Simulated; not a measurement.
## HgSe: estimating a transition pressure

Theory: DFT PBE, scalar-relativistic, plane waves, PAW. All cells share a 420 eV cutoff and Γ-centred k meshes spaced at most about 0.3 Å⁻¹ (about 0.25 or finer for metals, 2π included). No spin polarisation.

Temperature and zero-point effects are left out. All cells are relaxed at this level.

| form | space group | conventional cell | V (Å³/atom) | E over A (meV/atom) |
| --- | --- | --- | --- | --- |
| A | F-43m (No. 216) | a = 6.260 Å | 30.66 | 0 |
| B | Fm-3m (No. 225) | a = 5.795 Å | 24.33 | 159 |

**Question.** Estimate the pressure at which B overtakes A in enthalpy, neglecting compression.

**Answer.** With H = E + PV and fixed volumes, the enthalpies cross at P = ΔE/(V_A − V) for a denser form of volume V). For B: 0.159 eV / 6.33 Å³ = 0.0251 eV/Å³ = 4.0 GPa. (1 eV/Å³ = 160.2 GPa.) The more open form is usually the softer one, so ΔV shrinks under load and the true crossing tends to lie higher; dense phases that weren't computed may step in before it.

Origin: A, reached from a cell as deposited in COD, among other starts; B, reached from a Materials Project cell. These runs have no spin–orbit coupling, which can matter for Hg.
